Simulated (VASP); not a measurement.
Crystal: HfOs.

```xyz
2
Lattice="3.2390 0.0000 0.0000 0.0000 3.2390 0.0000 0.0000 0.0000 3.2390" Properties=species:S:1:pos:R:3 pbc="T T T"
Os    1.6195    1.6195    1.6195
Hf    0.0000    0.0000    0.0000
```

```yaml
Program: VASP 6.6.1
Task: single point
Functional: PBE
Potentials_or_basis: VASP PAW PBE potentials, release 64 (Os, Hf_pv)
Cutoff: 900 eV
k_mesh: 17 × 17 × 17
Occupations: fermi-dirac, width 0.1 eV
Spin: no spin polarisation
```

On this cell: pressure 3.5 GPa; largest force zero by symmetry; band gap on the k mesh none (metal or under the smearing width).

The same run follows on a disturbed copy (grid = ENCUT=900 k=17x17x17 ISMEAR=-1 SIGMA=0.1 PREC=Accurate EDIFF=1e-08 LREAL=False ADDGRID=False LASPH=True; atoms moved at random, drawn with an rms of 0.1 Å):

```
Os Hf
1.0
     3.23900    0.00000    0.00000
     0.00000    3.23900    0.00000
     0.00000    0.00000    3.23900
Os Hf
1 1
Direct
  0.50000 0.49592 0.49309
  0.99927 0.98274 0.03308
```

Question: What does the disturbed cell give?

Answer: The energy (extrapolated to zero smearing) moves by +38.1 meV/atom; pressure 5.1 GPa; largest force 1.115 eV/Å; band gap on the k mesh none (metal or under the smearing width).

Forces in eV/Å, atoms in the order of the input:
```
Os  -0.020 -0.356  1.057
Hf   0.020  0.356 -1.057
```

Stress tensor (GPa, compression positive):
```
 5.33  0.01 -0.03
 0.01  5.25 -0.51
-0.03 -0.51  4.57
```

Of two timed runs behind this (PBE single point; inputs of 2 atoms), the shorter took 48 s of wall time and the longer 12 min, on one MPI rank of Intel Xeon 6975P-C (Granite Rapids). Launch command: `mpirun -np 1 vasp_std > vasp.out`. The hosts were shared with other jobs.
